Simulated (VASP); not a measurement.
# BN: molecular dynamics at constant enthalpy

BN, P6_3mc (no. 186), 160 atoms in the cell. PBE, molecular dynamics; PAW potentials N, B (PBE set).

Ensemble: NpH; Starting temperature (K): 700; Forces from: machine-learned force field; Force field trained on: 32 atoms, 2x3x2 mesh.

## Input

INCAR.step1:
```
SYSTEM = BN
ML_LMLFF = .TRUE.
ML_MODE = run
IBRION = 0
ISYM = 0
ML_OUTBLOCK = 10
TEBEG = 700
TEEND = 700
MDALGO = 3
ISIF = 3
LANGEVIN_GAMMA = 5 5
LANGEVIN_GAMMA_L = 5
PMASS = 500
NSW = 5000
POTIM = 1.0
RANDOM_SEED = 823728 0 0
```

INCAR.step2, as INCAR.step1 but for:
```
- LANGEVIN_GAMMA = 5 5
- LANGEVIN_GAMMA_L = 5
- NSW = 5000
+ LANGEVIN_GAMMA = 0 0
+ LANGEVIN_GAMMA_L = 0
+ NSW = 20000
```

KPOINTS:
```
k-points
0
Gamma
  1 1 1
```

POSCAR.step1:
```
BN
1.0
   12.7696980085      0.0000000000      0.0000000000
    0.0000000000      8.8471062992      0.0000000000
    0.0000000000      0.0000000000      8.4537100000
N B
80 80
Direct
    0.0000000000      0.1666666667      0.0626380000
    0.0000000000      0.1666666667      0.5626380000
    0.0000000000      0.6666666667      0.0626380000
    0.0000000000      0.6666666667      0.5626380000
    0.2000000000      0.1666666667      0.0626380000
    0.2000000000      0.1666666667      0.5626380000
    0.2000000000      0.6666666667      0.0626380000
    0.2000000000      0.6666666667      0.5626380000
    0.4000000000      0.1666666667      0.0626380000
    0.4000000000      0.1666666667      0.5626380000
    0.4000000000      0.6666666667      0.0626380000
    0.4000000000      0.6666666667      0.5626380000
    0.6000000000      0.1666666667      0.0626380000
    0.6000000000      0.1666666667      0.5626380000
    0.6000000000      0.6666666667      0.0626380000
    0.6000000000      0.6666666667      0.5626380000
    0.8000000000      0.1666666667      0.0626380000
    0.8000000000      0.1666666667      0.5626380000
    0.8000000000      0.6666666667      0.0626380000
    0.8000000000      0.6666666667      0.5626380000
    0.1000000000      0.4166666667      0.0626380000
    0.1000000000      0.4166666667      0.5626380000
    0.1000000000      0.9166666667      0.0626380000
    0.1000000000      0.9166666667      0.5626380000
    0.3000000000      0.4166666667      0.0626380000
    0.3000000000      0.4166666667      0.5626380000
    0.3000000000      0.9166666667      0.0626380000
    0.3000000000      0.9166666667      0.5626380000
    0.5000000000      0.4166666667      0.0626380000
    0.5000000000      0.4166666667      0.5626380000
    0.5000000000      0.9166666667      0.0626380000
    0.5000000000      0.9166666667      0.5626380000
    0.7000000000      0.4166666667      0.0626380000
    0.7000000000      0.4166666667      0.5626380000
    0.7000000000      0.9166666667      0.0626380000
    0.7000000000      0.9166666667      0.5626380000
    0.9000000000      0.4166666667      0.0626380000
    0.9000000000      0.4166666667      0.5626380000
    0.9000000000      0.9166666667      0.0626380000
    0.9000000000      0.9166666667      0.5626380000
    0.1000000000      0.0833333333      0.3126380000
    0.1000000000      0.0833333333      0.8126380000
    0.1000000000      0.5833333333      0.3126380000
    0.1000000000      0.5833333333      0.8126380000
    0.3000000000      0.0833333333      0.3126380000
    0.3000000000      0.0833333333      0.8126380000
    0.3000000000      0.5833333333      0.3126380000
    0.3000000000      0.5833333333      0.8126380000
    0.5000000000      0.0833333333      0.3126380000
    0.5000000000      0.0833333333      0.8126380000
    0.5000000000      0.5833333333      0.3126380000
    0.5000000000      0.5833333333      0.8126380000
    0.7000000000      0.0833333333      0.3126380000
    0.7000000000      0.0833333333      0.8126380000
    0.7000000000      0.5833333333      0.3126380000
    0.7000000000      0.5833333333      0.8126380000
    0.9000000000      0.0833333333      0.3126380000
    0.9000000000      0.0833333333      0.8126380000
    0.9000000000      0.5833333333      0.3126380000
    0.9000000000      0.5833333333      0.8126380000
    0.0000000000      0.3333333333      0.3126380000
    0.0000000000      0.3333333333      0.8126380000
    0.0000000000      0.8333333333      0.3126380000
    0.0000000000      0.8333333333      0.8126380000
    0.2000000000      0.3333333333      0.3126380000
    0.2000000000      0.3333333333      0.8126380000
    0.2000000000      0.8333333333      0.3126380000
    0.2000000000      0.8333333333      0.8126380000
    0.4000000000      0.3333333333      0.3126380000
[... 39 lines left out ...]
    0.5000000000      0.4166666667      0.2498620000
    0.5000000000      0.4166666667      0.7498620000
    0.5000000000      0.9166666667      0.2498620000
    0.5000000000      0.9166666667      0.7498620000
    0.7000000000      0.4166666667      0.2498620000
    0.7000000000      0.4166666667      0.7498620000
    0.7000000000      0.9166666667      0.2498620000
    0.7000000000      0.9166666667      0.7498620000
    0.9000000000      0.4166666667      0.2498620000
    0.9000000000      0.4166666667      0.7498620000
    0.9000000000      0.9166666667      0.2498620000
    0.9000000000      0.9166666667      0.7498620000
    0.1000000000      0.0833333333      0.4998620000
    0.1000000000      0.0833333333      0.9998620000
    0.1000000000      0.5833333333      0.4998620000
    0.1000000000      0.5833333333      0.9998620000
    0.3000000000      0.0833333333      0.4998620000
    0.3000000000      0.0833333333      0.9998620000
    0.3000000000      0.5833333333      0.4998620000
    0.3000000000      0.5833333333      0.9998620000
    0.5000000000      0.0833333333      0.4998620000
    0.5000000000      0.0833333333      0.9998620000
    0.5000000000      0.5833333333      0.4998620000
    0.5000000000      0.5833333333      0.9998620000
    0.7000000000      0.0833333333      0.4998620000
    0.7000000000      0.0833333333      0.9998620000
    0.7000000000      0.5833333333      0.4998620000
    0.7000000000      0.5833333333      0.9998620000
    0.9000000000      0.0833333333      0.4998620000
    0.9000000000      0.0833333333      0.9998620000
    0.9000000000      0.5833333333      0.4998620000
    0.9000000000      0.5833333333      0.9998620000
    0.0000000000      0.3333333333      0.4998620000
    0.0000000000      0.3333333333      0.9998620000
    0.0000000000      0.8333333333      0.4998620000
    0.0000000000      0.8333333333      0.9998620000
    0.2000000000      0.3333333333      0.4998620000
    0.2000000000      0.3333333333      0.9998620000
    0.2000000000      0.8333333333      0.4998620000
    0.2000000000      0.8333333333      0.9998620000
    0.4000000000      0.3333333333      0.4998620000
    0.4000000000      0.3333333333      0.9998620000
    0.4000000000      0.8333333333      0.4998620000
    0.4000000000      0.8333333333      0.9998620000
    0.6000000000      0.3333333333      0.4998620000
    0.6000000000      0.3333333333      0.9998620000
    0.6000000000      0.8333333333      0.4998620000
    0.6000000000      0.8333333333      0.9998620000
    0.8000000000      0.3333333333      0.4998620000
    0.8000000000      0.3333333333      0.9998620000
    0.8000000000      0.8333333333      0.4998620000
    0.8000000000      0.8333333333      0.9998620000
```

Commands (each step's output is kept before the next begins):
```
cat potpaw_PBE.64/N/POTCAR potpaw_PBE.64/B/POTCAR > POTCAR
cp ../ML_FF ML_FF
cp INCAR.step1 INCAR
cp POSCAR.step1 POSCAR
mpirun -np 8 vasp_std > vasp.out
cp CONTCAR POSCAR
cp ../ML_FF ML_FF
cp INCAR.step2 INCAR
mpirun -np 8 vasp_std > vasp.out
```

## Result

- Mean volume (Å³/atom): 6.065
- Mean temperature (K): 786
- Standard error of the mean temperature (K): 0.1
- Spread of the conserved energy (meV/atom): 0.22
- Standard error of the mean volume (Å³/atom): 0.0003
- Mean pressure (GPa): -0.02
- First-shell coordination: B-N 4.0
- Force error on the training data (eV/Å): 0.023
- Energy error on the training data (eV/atom): 0.0002

Course of the run:

| Time (fs) | Temperature (K) | Potential energy less the first (meV/atom) | Conserved energy less the first (meV/atom) | Volume (Å³/atom) |
|---|---|---|---|---|
| 10 | 816 | 0.0 | 0.00 | 6.059 |
| 1520 | 824 | -1.1 | -0.03 | 6.081 |
| 3030 | 760 | 7.5 | 0.06 | 6.067 |
| 4550 | 821 | -0.7 | -0.02 | 6.057 |
| 6230 | 759 | 7.5 | 0.06 | 6.047 |
| 7740 | 745 | 9.4 | 0.06 | 6.075 |
| 9250 | 804 | 1.7 | 0.04 | 6.074 |
| 10760 | 691 | 16.5 | 0.13 | 6.047 |
| 12270 | 788 | 3.8 | 0.02 | 6.095 |
| 13780 | 777 | 5.2 | 0.05 | 6.055 |
| 15460 | 781 | 4.7 | 0.06 | 6.046 |
| 16980 | 771 | 6.0 | 0.08 | 6.081 |
| 18490 | 778 | 5.0 | 0.03 | 6.061 |
| 20000 | 827 | -1.4 | 0.02 | 6.076 |

REPORT:
```
MDALGO =   3
        LANGEVIN_GAMMA =     0.000    0.000
      LANGEVIN_GAMMA_L =     0.000
               SCALING =       0
                 CNEXP =     9.000   14.000
                 PMASS =   500.00000
   LATTICE_CONSTRAINTS =   T T T (X,Y,Z) = 9 degree(s) of freedom
           RANDOM_SEED =            823728                0                0

   original number of atomic DOF:        480
   number of independent constraints:      0
   number of active DOF:                 480

========================================
         MD step No.      10
========================================

   p_b>      0.000    -16.933     18.705      1.772

   t_b>    700.000    822.878    442.124    815.870

  >Energies
                    E_tot             E_pot             E_kin               EPS                ES
   e_b>   -0.13588107E+04   -0.13760007E+04    0.17189982E+02    0.00000000E+00    0.00000000E+00

           RANDOM_SEED =            823728             9780                0

[... steps left out ...]

========================================
         MD step No.   20000
========================================

   p_b>      0.000    -26.190     19.026     -7.164

   t_b>    700.000    825.374    909.029    826.914

  >Energies
                    E_tot             E_pot             E_kin               EPS                ES
   e_b>   -0.13588076E+04   -0.13762302E+04    0.17422662E+02    0.00000000E+00    0.00000000E+00

           RANDOM_SEED =            823728           560001               19
```

REPORT.step1:
```
MDALGO =   3
        LANGEVIN_GAMMA =     5.000    5.000
      LANGEVIN_GAMMA_L =     5.000
               SCALING =       0
                 CNEXP =     9.000   14.000
                 PMASS =   500.00000
   LATTICE_CONSTRAINTS =   T T T (X,Y,Z) = 9 degree(s) of freedom
           RANDOM_SEED =            823728                0                0

   original number of atomic DOF:        480
   number of independent constraints:      0
   number of active DOF:                 480

  Atomic velocities initialized by STEP_tb

  Lattice velocities initialized by STEP_tb

========================================
         MD step No.      10
========================================

   p_b>      0.000     32.839      3.238     36.077

   t_b>    700.000    134.715    559.012    142.524

  >Energies
                    E_tot             E_pot             E_kin               EPS                ES
   e_b>   -0.13765091E+04   -0.13795120E+04    0.30029102E+01    0.00000000E+00    0.00000000E+00

           RANDOM_SEED =            823728            10758                0

[... steps left out ...]

========================================
         MD step No.    5000
========================================

   p_b>      0.000     -9.708     17.859      8.151

   t_b>    700.000    772.167    624.526    769.450

  >Energies
                    E_tot             E_pot             E_kin               EPS                ES
   e_b>   -0.13589168E+04   -0.13751287E+04    0.16211934E+02    0.00000000E+00    0.00000000E+00

           RANDOM_SEED =            823728           890978                4
```

OSZICAR:
```
10 T=   816. E= -.13588107E+04 F= -.13760007E+04 E0= -.13760007E+04  EK= 0.17190E+02 SP= 0.00E+00 SK= 0.00E+00
     20 T=   754. E= -.13587956E+04 F= -.13746723E+04 E0= -.13746723E+04  EK= 0.15877E+02 SP= 0.00E+00 SK= 0.00E+00
     30 T=   806. E= -.13588070E+04 F= -.13757886E+04 E0= -.13757886E+04  EK= 0.16982E+02 SP= 0.00E+00 SK= 0.00E+00
     40 T=   757. E= -.13588045E+04 F= -.13747526E+04 E0= -.13747526E+04  EK= 0.15948E+02 SP= 0.00E+00 SK= 0.00E+00
     50 T=   759. E= -.13588008E+04 F= -.13747954E+04 E0= -.13747954E+04  EK= 0.15995E+02 SP= 0.00E+00 SK= 0.00E+00
     60 T=   820. E= -.13588038E+04 F= -.13760909E+04 E0= -.13760909E+04  EK= 0.17287E+02 SP= 0.00E+00 SK= 0.00E+00
     70 T=   785. E= -.13588020E+04 F= -.13753398E+04 E0= -.13753398E+04  EK= 0.16538E+02 SP= 0.00E+00 SK= 0.00E+00
     80 T=   752. E= -.13588035E+04 F= -.13746546E+04 E0= -.13746546E+04  EK= 0.15851E+02 SP= 0.00E+00 SK= 0.00E+00
     90 T=   798. E= -.13588090E+04 F= -.13756329E+04 E0= -.13756329E+04  EK= 0.16824E+02 SP= 0.00E+00 SK= 0.00E+00
    100 T=   831. E= -.13588146E+04 F= -.13763165E+04 E0= -.13763165E+04  EK= 0.17502E+02 SP= 0.00E+00 SK= 0.00E+00
[... left out ...]
  16920 T=   832. E= -.13588103E+04 F= -.13763356E+04 E0= -.13763356E+04  EK= 0.17525E+02 SP= 0.00E+00 SK= 0.00E+00
  17440 T=   818. E= -.13588099E+04 F= -.13760446E+04 E0= -.13760446E+04  EK= 0.17235E+02 SP= 0.00E+00 SK= 0.00E+00
  17950 T=   816. E= -.13588098E+04 F= -.13760104E+04 E0= -.13760104E+04  EK= 0.17201E+02 SP= 0.00E+00 SK= 0.00E+00
  18460 T=   781. E= -.13588017E+04 F= -.13752517E+04 E0= -.13752517E+04  EK= 0.16450E+02 SP= 0.00E+00 SK= 0.00E+00
  18970 T=   795. E= -.13587999E+04 F= -.13755429E+04 E0= -.13755429E+04  EK= 0.16743E+02 SP= 0.00E+00 SK= 0.00E+00
  19490 T=   836. E= -.13588121E+04 F= -.13764361E+04 E0= -.13764361E+04  EK= 0.17624E+02 SP= 0.00E+00 SK= 0.00E+00
  20000 T=   827. E= -.13588076E+04 F= -.13762302E+04 E0= -.13762302E+04  EK= 0.17423E+02 SP= 0.00E+00 SK= 0.00E+00
```

OSZICAR.step1:
```
10 T=   143. E= -.13765091E+04 F= -.13795120E+04 E0= -.13795120E+04  EK= 0.30029E+01 SP= 0.00E+00 SK= 0.00E+00
     20 T=   481. E= -.13755096E+04 F= -.13856536E+04 E0= -.13856536E+04  EK= 0.10144E+02 SP= 0.00E+00 SK= 0.00E+00
     30 T=   380. E= -.13746856E+04 F= -.13826854E+04 E0= -.13826854E+04  EK= 0.79998E+01 SP= 0.00E+00 SK= 0.00E+00
     40 T=   410. E= -.13742701E+04 F= -.13829037E+04 E0= -.13829037E+04  EK= 0.86336E+01 SP= 0.00E+00 SK= 0.00E+00
     50 T=   447. E= -.13735942E+04 F= -.13830147E+04 E0= -.13830147E+04  EK= 0.94205E+01 SP= 0.00E+00 SK= 0.00E+00
     60 T=   456. E= -.13733100E+04 F= -.13829173E+04 E0= -.13829173E+04  EK= 0.96074E+01 SP= 0.00E+00 SK= 0.00E+00
     70 T=   466. E= -.13727627E+04 F= -.13825737E+04 E0= -.13825737E+04  EK= 0.98110E+01 SP= 0.00E+00 SK= 0.00E+00
     80 T=   443. E= -.13717974E+04 F= -.13811403E+04 E0= -.13811403E+04  EK= 0.93429E+01 SP= 0.00E+00 SK= 0.00E+00
     90 T=   532. E= -.13711228E+04 F= -.13823368E+04 E0= -.13823368E+04  EK= 0.11214E+02 SP= 0.00E+00 SK= 0.00E+00
    100 T=   466. E= -.13708152E+04 F= -.13806336E+04 E0= -.13806336E+04  EK= 0.98184E+01 SP= 0.00E+00 SK= 0.00E+00
[... left out ...]
   4230 T=   722. E= -.13616737E+04 F= -.13768892E+04 E0= -.13768892E+04  EK= 0.15215E+02 SP= 0.00E+00 SK= 0.00E+00
   4360 T=   703. E= -.13637089E+04 F= -.13785147E+04 E0= -.13785147E+04  EK= 0.14806E+02 SP= 0.00E+00 SK= 0.00E+00
   4490 T=   611. E= -.13646042E+04 F= -.13774820E+04 E0= -.13774820E+04  EK= 0.12878E+02 SP= 0.00E+00 SK= 0.00E+00
   4620 T=   657. E= -.13656878E+04 F= -.13795381E+04 E0= -.13795381E+04  EK= 0.13850E+02 SP= 0.00E+00 SK= 0.00E+00
   4740 T=   698. E= -.13644628E+04 F= -.13791777E+04 E0= -.13791777E+04  EK= 0.14715E+02 SP= 0.00E+00 SK= 0.00E+00
   4870 T=   717. E= -.13629310E+04 F= -.13780433E+04 E0= -.13780433E+04  EK= 0.15112E+02 SP= 0.00E+00 SK= 0.00E+00
   5000 T=   769. E= -.13589168E+04 F= -.13751287E+04 E0= -.13751287E+04  EK= 0.16212E+02 SP= 0.00E+00 SK= 0.00E+00
```

Limits: the forces come from a machine-learned force field (ML_FF) trained on 32 atoms, 2x3x2 mesh in a run that isn't shown, not from a calculation at each step.

VASP 6.6.1 took 312 s on 8 cores (Intel Xeon 6975P-C (Granite Rapids)), a shared host.
